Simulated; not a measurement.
# Sr2FeCoO6: a trial structure relaxed

Aim: relax Sr2FeCoO6 from this start, structure listed in a database for this formula (R-3m, No. 166), and see where it ends.

Method: DFT PBE, scalar-relativistic, plane waves, PAW.

### Step 1. Starting point

The structure is trigonal, space group R-3m (No. 166). Conventional cell: a = 5.490 Å, b = 5.490 Å, c = 13.391 Å, α = 90.00°, β = 90.00°, γ = 120.00°. Sr (site symmetry 3m) is surrounded by 12 O at 2.74 to 2.75 Å. Fe (site symmetry -3m) is surrounded by 6 O at 1.97 Å. Around Co (site symmetry -3m) lie 6 O at 1.90 Å. Around O (site symmetry m) lie 1 Co at 1.90 Å and 1 Fe at 1.97 Å and 4 Sr at 2.74 to 2.75 Å.

Structure file:

```
Sr Fe Co O
1.0
     2.74518    1.58493    4.46369
    -2.74518    1.58493    4.46369
     0.00000   -3.16986    4.46369
Sr Fe Co O
2 1 1 6
Cartesian
  0.0000 0.0000 10.0446
  0.0000 0.0000 3.3464
  0.0000 0.0000 0.0000
  0.0000 0.0000 6.6955
  -1.3475 -0.7780 7.7899
  0.0000 -1.5560 5.6011
  -1.3475 0.7780 5.6011
  1.3475 0.7780 5.6011
  0.0000 1.5560 7.7899
  1.3475 -0.7780 7.7899
```

### Step 2. Probe: one point at the start

input.yaml reads:

```yaml
crystal:
  lattice:
    - [2.7451753974, 1.5849277547, 4.463685681]
    - [-2.7451753974, 1.5849277547, 4.463685681]
    - [0.0, -3.1698555093, 4.463685681]
  atoms:
    - { symbol: Sr, position: [0.75009933, 0.75009933, 0.75009933] }
    - { symbol: Sr, position: [0.24990067, 0.24990067, 0.24990067] }
    - { symbol: Fe, position: [0.0, 0.0, 0.0], spin: 4.0 }
    - { symbol: Co, position: [0.5, 0.5, 0.5], spin: 3.0 }
    - { symbol: O, position: [0.254483, 0.745346, 0.745346] }
    - { symbol: O, position: [0.254654, 0.254654, 0.745517] }
    - { symbol: O, position: [0.254654, 0.745517, 0.254654] }
    - { symbol: O, position: [0.745517, 0.254654, 0.254654] }
    - { symbol: O, position: [0.745346, 0.745346, 0.254483] }
    - { symbol: O, position: [0.745346, 0.254483, 0.745346] }
basis:
  ecutwfc: 420
kpoints:
  mp_grid: { grid: [6, 6, 6] }
hamiltonian:
  xc: pbe
scf:
  occupations: { method: gaussian, width: 0.1 }
  lower_state_search: "off"
output:
  forces: true
  stress: true
  eigenvalues: true
  populations: true
magnetization:
  spin_polarized: true
```

Started as:

```
$ dft run input.yaml --threads 1 --pin off --max-ram 2560MiB --backend cpu --events-out ev --progress --plain --runs-dir out
```

Log:

```text
Warning: RAYON_NUM_THREADS=1 ignored (pool sized by the plan → 1); use --threads N
Engine: dft, x86_64-unknown-linux-gnu
Pseudopotentials: kind: paw
Pseudopotential: Sr, paw, valence charge 10, recommended cutoff 420 eV (normal), Sr.paw
Pseudopotential: Fe, paw, valence charge 16, recommended cutoff 420 eV (normal), Fe.paw
Pseudopotential: Co, paw, valence charge 17, recommended cutoff 420 eV (normal), Co.paw
Pseudopotential: O, paw, valence charge 6, recommended cutoff 420 eV (normal), O.paw
Functional definition: PBE
  parameter kappa = 0.804
  parameter beta = 0.06672455060314922
  exchange = pbe_x(kappa = kappa, mu = beta*pi^2/3)
  correlation = pbe_c(beta = beta)
Crystal: 10 atoms, lattice volume = 116.526 Å³
Basis set: ecut = 420 eV, 2253 PW (Γ), exchange–correlation on 80×80×80 points (8 copies of the dense FFT grid, shifted against one another)
Bands: 58, of which v1, the nominal top of the filled ones, is band 45 counted from 1 (44 counted from 0)
Symmetry: 12 space group operations
Space group: R-3m (ITA 166), of the structure as read, at distance tolerance 4.9e-5 Å
Magnetic group: BNS 166.97 (UNI 1327), of the structure as read, at distance tolerance 4.9e-5 Å
k-points: 32 of 216
Non-local potential: Sr, projectors of the file, l = 0: 3, l = 1: 2, l = 2: 2
Non-local potential: Fe, projectors of the file, l = 0: 3, l = 1: 2, l = 2: 3, l = 3: 1
Non-local potential: Co, projectors of the file, l = 0: 3, l = 1: 2, l = 2: 3, l = 3: 1
Non-local potential: O, projectors of the file, l = 0: 2, l = 1: 2, l = 2: 1
PAW form: soft (Blöchl's): semilocal exchange-correlation on the pseudo side does not see the compensation charge
PAW one-centre angular grid: Sr, 110 points (default); XC on 64 Gauss nodes
PAW one-centre angular grid: Fe, 590 points (default); XC on 64 Gauss nodes
PAW one-centre angular grid: Co, 590 points (default); XC on 64 Gauss nodes
PAW one-centre angular grid: O, 110 points (default); XC on 64 Gauss nodes
Initial density: superposition of atomic densities (chi_scale 0.1, normalization cell, long waves kept (reshape's long-wave potential 0.00 eV rms))
Starting moments: Σ|m| = 7 μB on 2 of 10 sites
Initial wavefunctions: pseudopotential atomic-orbital guess
Functional: x = pbe(κ = 0.804, μ = 0.2195149727645171), c = pbe(β = 0.06672455060314922)
SCF iter   1: F=—  HF=-20104.433773 eV  |F-HF|=—  |Δ(HF+E_count)|=         —  Δρ=1.02e-1 (↑4.49e-2 ↓1.02e-1)  dr2=1.22e1  dr2_m=2.99e0  M=5.457 μB ∫|m|=5.655 μB  β_m=0.30  ethr=3.10e-3  ⟨swp⟩=7.7  Hψ=16107  notcnv=0  defer=20
preconditioner: auto → Kerker (q_TF=auto, 2.608 Å⁻¹)  [metal: Δε(μ)=0.016 eV  Ē_g=12.324 eV  σ=0.100 eV  W_gap=0.09  n_scr=26 (ndim 8)  ℏωp=28.6 eV  f_vac=0.000  D(μ)=8.26/eV (n_scr^D=88)]
spin=Collinear: Kerker preconditioning applied to the charge; magnetization (m = ρ↑ − ρ↓) channel mixes plain (no charge-response kernel on spin).
SCF iter   2: F=—  HF=-20104.172163 eV  |F-HF|=—  |Δ(HF+E_count)|=   2.62e-1  Δρ=6.61e-2 (↑6.00e-2 ↓6.61e-2)  dr2=1.50e1  dr2_m=1.65e-1  M=6.946 μB ∫|m|=7.032 μB  β_m=0.30  ethr=3.10e-3  ⟨swp⟩=3.0  Hψ=7883  notcnv=0  defer=429
SCF iter   3: F=—  HF=-20103.567932 eV  |F-HF|=—  |Δ(HF+E_count)|=   6.04e-1  Δρ=4.38e-2 (↑4.15e-2 ↓4.38e-2)  dr2=4.55e0  dr2_m=9.62e-1  M=6.030 μB ∫|m|=6.267 μB  β_m=0.30  ethr=3.10e-3  ⟨swp⟩=2.2  Hψ=5765  notcnv=0  defer=410
Mixer restart at iter 3: flushing history
spin-set hold released at iteration 3 (the charge has settled, or the pull on large starting moments outlasts its swing): the magnetisation degrees of freedom join the quasi-Newton model from the next iteration; the mixer history was flushed
SCF iter   4: F=—  HF=-20103.692043 eV  |F-HF|=—  |Δ(HF+E_count)|=   1.24e-1  Δρ=5.55e-2 (↑3.93e-2 ↓5.55e-2)  dr2=9.38e0  dr2_m=2.74e-1  M=6.713 μB ∫|m|=6.788 μB  β_m=0.25  ethr=3.10e-3  ⟨swp⟩=2.0  Hψ=5003  notcnv=0  defer=410
SCF iter   5: F=—  HF=-20103.434036 eV  |F-HF|=—  |Δ(HF+E_count)|=   2.58e-1  Δρ=4.41e-2 (↑2.77e-2 ↓4.41e-2)  dr2=2.88e0  dr2_m=8.02e-1  M=5.915 μB ∫|m|=6.149 μB  β_m=0.07  ethr=3.10e-3  ⟨swp⟩=2.1  Hψ=4513  notcnv=0  defer=410
SCF iter   6: F=—  HF=-20103.348772 eV  |F-HF|=—  |Δ(HF+E_count)|=   8.53e-2  Δρ=2.42e-2 (↑2.36e-2 ↓2.42e-2)  dr2=1.28e0  dr2_m=3.67e-1  M=6.142 μB ∫|m|=6.325 μB  β_m=0.16  ethr=3.10e-3  ⟨swp⟩=2.0  Hψ=4343  notcnv=0  defer=407
SCF iter   7: F=—  HF=-20103.237170 eV  |F-HF|=—  |Δ(HF+E_count)|=   1.12e-1  Δρ=1.02e-2 (↑1.02e-2 ↓1.01e-2)  dr2=1.99e-1  dr2_m=8.25e-2  M=6.147 μB ∫|m|=6.301 μB  β_m=0.27  ethr=1.43e-3  ⟨swp⟩=3.2  Hψ=5660  notcnv=0  defer=419
SCF iter   8: F=—  HF=-20103.200884 eV  |F-HF|=—  |Δ(HF+E_count)|=   3.63e-2  Δρ=9.05e-3 (↑3.84e-3 ↓9.05e-3)  dr2=8.95e-2  dr2_m=2.52e-2  M=5.952 μB ∫|m|=6.123 μB  β_m=0.59  ethr=2.24e-4  ⟨swp⟩=2.5  Hψ=6232  notcnv=0  defer=420
SCF iter   9: F=—  HF=-20103.212474 eV  |F-HF|=—  |Δ(HF+E_count)|=   1.16e-2  Δρ=6.68e-3 (↑1.88e-3 ↓6.68e-3)  dr2=6.59e-2  dr2_m=7.37e-3  M=5.923 μB ∫|m|=6.080 μB  β_m=0.71  ethr=1.01e-4  ⟨swp⟩=1.6  Hψ=3830  notcnv=0  defer=414
SCF iter  10: F=—  HF=-20103.208599 eV  |F-HF|=—  |Δ(HF+E_count)|=   3.87e-3  Δρ=8.28e-4 (↑8.28e-4 ↓4.93e-4)  dr2=7.11e-4  dr2_m=2.17e-4  M=5.981 μB ∫|m|=6.128 μB  β_m=0.75  ethr=7.40e-5  ⟨swp⟩=2.0  Hψ=3660  notcnv=0  defer=414
SCF iter  11: F=—  HF=-20103.208870 eV  |F-HF|=—  |Δ(HF+E_count)|=   2.71e-4  Δρ=4.27e-4 (↑4.27e-4 ↓3.88e-4)  dr2=3.52e-4  dr2_m=4.06e-5  M=5.971 μB ∫|m|=6.119 μB  β_m=0.87  ethr=7.99e-7  ⟨swp⟩=2.2  Hψ=5519  notcnv=0  defer=394
SCF iter  12: F=—  HF=-20103.208938 eV  |F-HF|=—  |Δ(HF+E_count)|=   6.79e-5  Δρ=4.79e-4 (↑1.51e-4 ↓4.79e-4)  dr2=3.48e-4  dr2_m=4.57e-5  M=5.958 μB ∫|m|=6.106 μB  β_m=0.94  ethr=3.95e-7  ⟨swp⟩=2.2  Hψ=5952  notcnv=0  defer=394
SCF iter  13: F=—  HF=-20103.208933 eV  |F-HF|=—  |Δ(HF+E_count)|=   5.11e-6  Δρ=3.31e-4 (↑1.14e-4 ↓3.31e-4)  dr2=1.70e-4  dr2_m=2.26e-5  M=5.959 μB ∫|m|=6.106 μB  β_m=0.97  ethr=3.90e-7  ⟨swp⟩=1.0  Hψ=3308  notcnv=0  defer=394
SCF iter  14: F=—  HF=-20103.208923 eV  |F-HF|=—  |Δ(HF+E_count)|=   1.05e-5  Δρ=8.88e-5 (↑3.81e-5 ↓8.88e-5)  dr2=1.61e-5  dr2_m=1.01e-6  M=5.962 μB ∫|m|=6.109 μB  β_m=0.94  ethr=1.91e-7  ⟨swp⟩=1.0  Hψ=3309  notcnv=0  defer=394
SCF iter  15: F=—  HF=-20103.208934 eV  |F-HF|=—  |Δ(HF+E_count)|=   1.12e-5  Δρ=1.18e-5 (↑6.26e-6 ↓1.18e-5)  dr2=3.78e-7  dr2_m=1.18e-8  M=5.961 μB ∫|m|=6.108 μB  β_m=0.95  ethr=1.81e-8  ⟨swp⟩=1.0  Hψ=3344  notcnv=0  defer=404
SCF iter  16: F=—  HF=-20103.208934 eV  |F-HF|=—  |Δ(HF+E_count)|=   5.66e-9  Δρ=1.42e-5 (↑8.42e-6 ↓1.42e-5)  dr2=4.46e-7  dr2_m=4.28e-8  M=5.961 μB ∫|m|=6.108 μB  β_m=0.95  ethr=4.24e-10  ⟨swp⟩=2.0  Hψ=5378  notcnv=0  defer=404
SCF iter  17: F=-20103.208934 eV  HF=-20103.208934 eV  |F-HF|=7.31e-8  |Δ(HF+E_count)|=   1.46e-8  Δρ=7.08e-6 (↑2.97e-6 ↓7.08e-6)  dr2=8.08e-8  dr2_m=9.95e-9  M=5.961 μB ∫|m|=6.108 μB  ethr=1.12e-10  ⟨swp⟩=10.4  Hψ=15970  notcnv=0
SCF 1 converged in 17 iterations: F = -20103.208934 eV  dr2 = 8.08e-8
SCF converged after 17 iterations
Magnetization: 5.9612 μB (47.4806 up, 41.5194 down)
Absolute magnetization: 6.1160 μB (∫|ρ↑−ρ↓|, with the PAW one-centre terms)
Spin contamination: 0.1039 ħ² per cell (⟨S²⟩ above its minimum at these occupations)
Per-site moments (μB) at R_I (Å): [(0.007485286808144322, 1.128488403254049), (0.007485286808144231, 1.1284884032540485), (2.877364628616332, 0.8144609144058294), (1.6601677369634493, 0.7846941703473226), (0.1535248002718227, 0.784694170347323), (0.15352480027182275, 0.7846941703473228), (0.1535248002718224, 0.7846941703473226), (0.15352480027182247, 0.7846941703473226), (0.15352480027182272, 0.784694170347323), (0.15352480027182255, 0.784694170347323)]
Free energy (F): -20103.208934 eV
Harris-Foulkes:  -20103.208934 eV  (|F-HF|=7.31e-8)
Internal energy: -20103.178357 eV  (E = F + TS)
E sigma→0 (E₀):  -20103.193645 eV
Entropy (-TS):   -0.030577 eV (-3.058 meV/atom)
Fermi energy:    10.139158 eV
--- Per-component energies (eV) ---
  E_band       = -798.827006
  E_kinetic    = 2324.737364
  E_local      = -9860.783222  (includes V_loc(G=0)·N_el)
  E_nonlocal   = 1357.443994
  E_hartree    = 3840.000486
  E_xc         = -1064.690421
  E_vxc        = -1243.982174  (∫ρ·V_xc dr)
  E_paw        = -9204.702203  (= ΣΔE_a)
  E_vpaw       = -1056.246384  (= ΣTr[D̂ρ^β])
  E_aug_tail   = 0.015732  (compensation charges beyond the density's cutoff)
  E_ewald      = -7495.200086
  E_smearing   = -0.030577  (= −TS)
  E_closure    = 0.000000  (closes the sum)
  Σ components = -20103.208934   (vs F -20103.208934, Δ=0.00e0)
--- Forces (eV/Å), atoms counted from 1 ---
  atom   1  Sr     0.00000000    -0.00000000    -0.01129093
  atom   2  Sr     0.00000000     0.00000000     0.01129093
  atom   3  Fe    -0.00000000     0.00000000    -0.00000000
  atom   4  Co     0.00000000     0.00000000    -0.00000000
  atom   5  O     -0.54074236    -0.31219775     0.45210970
  atom   6  O      0.00000000    -0.62439549    -0.45210970
  atom   7  O     -0.54074236     0.31219775    -0.45210970
  atom   8  O      0.54074236     0.31219775    -0.45210970
  atom   9  O     -0.00000000     0.62439549     0.45210970
  atom  10  O      0.54074236    -0.31219775     0.45210970
  max |Σ_I F_I| component: 5.55e-17 eV/Å
--- Stress (GPa, compression-positive) ---
       -4.826107       0.000000       0.000000
        0.000000      -4.826107       0.000000
        0.000000       0.000000      -4.015806
  P = ⅓ Tr σ = -4.5560 GPa (-45.560 kbar)
--- Band table (eV; the first three rows and the last of 64) ---
  k-point 0 ↑: bands = ["-87.2532", "-80.0155", "-50.4511", "-50.4511", "-50.4438", "-45.9908", "-45.9908", "-45.9907", "-22.6735", "-22.6041", "-8.2997", "-7.0233", "-7.0233", "-7.0067", "-6.8286", "-6.8286", "-4.9502", "-4.9493", "-4.9493", "-4.6755", "-4.6712", "-4.6712", "3.3817", "4.1097", "4.1097", "5.0742", "5.0742", "5.0888", "5.8261", "5.8261", "5.8469", "6.7517", "6.7517", "6.7529", "7.9245", "7.9245", "8.4170", "8.4355", "8.4355", "9.1155", "9.1155", "9.1400", "9.1637", "9.1637", "9.1700", "9.5472", "9.5472", "9.5524", "12.6823", "12.6823", "15.4614", "15.4614", "16.1202", "16.9349", "16.9696", "16.9696", "18.0469", "18.0552"]
  k-point 1 ↑: bands = ["-87.2532", "-80.0155", "-50.4511", "-50.4511", "-50.4438", "-45.9908", "-45.9908", "-45.9907", "-22.6683", "-22.6082", "-8.2804", "-7.2193", "-7.0366", "-7.0231", "-6.8669", "-6.8667", "-4.8886", "-4.8884", "-4.7746", "-4.6478", "-4.6450", "-4.5870", "3.5862", "4.1939", "4.1943", "5.0340", "5.1305", "5.1432", "5.5793", "5.6462", "5.6616", "6.5766", "6.5794", "6.7221", "7.9457", "7.9514", "8.4247", "8.4385", "8.5013", "8.8213", "9.0549", "9.1095", "9.1151", "9.3474", "9.3504", "9.4227", "9.4385", "9.4656", "12.4189", "12.4195", "15.7977", "15.8003", "16.5701", "17.2104", "17.2715", "17.2979", "18.2365", "18.2411"]
  k-point 2 ↑: bands = ["-87.2532", "-80.0155", "-50.4511", "-50.4511", "-50.4438", "-45.9908", "-45.9908", "-45.9907", "-22.6544", "-22.6198", "-8.1930", "-7.6067", "-7.0535", "-7.0431", "-6.9481", "-6.9472", "-4.7541", "-4.7524", "-4.6106", "-4.6102", "-4.4774", "-4.4152", "4.0729", "4.4372", "4.4389", "5.0382", "5.1129", "5.2448", "5.2536", "5.3152", "5.3269", "6.1274", "6.1335", "6.4003", "8.1048", "8.1128", "8.4115", "8.5075", "8.5176", "8.6886", "8.7952", "8.8877", "8.8893", "8.9860", "8.9918", "9.2491", "10.1015", "10.1129", "11.7771", "11.7798", "16.5965", "16.6067", "17.3953", "17.6736", "17.7991", "17.8249", "18.6691", "18.6736"]
  k-point 31 ↓: bands = ["-85.1136", "-76.3620", "-48.3659", "-48.3659", "-48.3610", "-42.4304", "-42.4304", "-42.4301", "-22.6297", "-22.6294", "-7.8052", "-7.6432", "-6.7797", "-6.7797", "-6.7324", "-6.7324", "-4.6113", "-4.6113", "-4.5989", "-4.5989", "-4.3051", "-4.2903", "4.7358", "4.8425", "5.5193", "5.5193", "5.7784", "5.7784", "6.3336", "6.5275", "6.5275", "6.7385", "6.9923", "6.9923", "8.8981", "8.8981", "8.9540", "8.9540", "9.2906", "9.3919", "9.9930", "10.1655", "10.1655", "10.8356", "10.9529", "10.9529", "12.2852", "12.2852", "12.6368", "12.6368", "17.5151", "17.5151", "17.6122", "17.6122", "17.8110", "17.9254", "19.0860", "19.0860"]
--- Löwdin populations: 10 sites ---
  site symbol       q [e]    m [muB]
     0     Sr      8.2948     0.0081
     1     Sr      8.2948     0.0081
     2     Fe     14.7033     2.9346
     3     Co     15.7069     1.6408
     4      O      6.8840     0.2234
     5      O      6.8840     0.2234
     6      O      6.8840     0.2234
     7      O      6.8840     0.2234
     8      O      6.8840     0.2234
     9      O      6.8840     0.2234
  spilling = 0.007824 (of n_electrons = 89.000000)
```

Wall time 21 s (1 thread of Intel Xeon 6975P-C (Granite Rapids), shared host); peak memory 0.68 GiB.

Site by site:

```
atom  moment in the atom's sphere (μB)  Löwdin electrons
 Sr1                              0.01              8.29
 Sr2                              0.01              8.29
 Fe3                              2.88             14.70
 Co4                              1.66             15.71
  O5                              0.15              6.88
  O6                              0.15              6.88
  O7                              0.15              6.88
  O8                              0.15              6.88
  O9                              0.15              6.88
 O10                              0.15              6.88
```

The Löwdin counts miss 0.70 of the 89 electrons, which the atomic orbitals do not span, so they are no charges.

From the probe: pressure -4.6 GPa, largest force 0.77 eV/Å, gap on this mesh none (metal). With stress or forces this large, a rough relaxation on a coarse mesh goes ahead of the careful one.

[end of part 1 of 3]
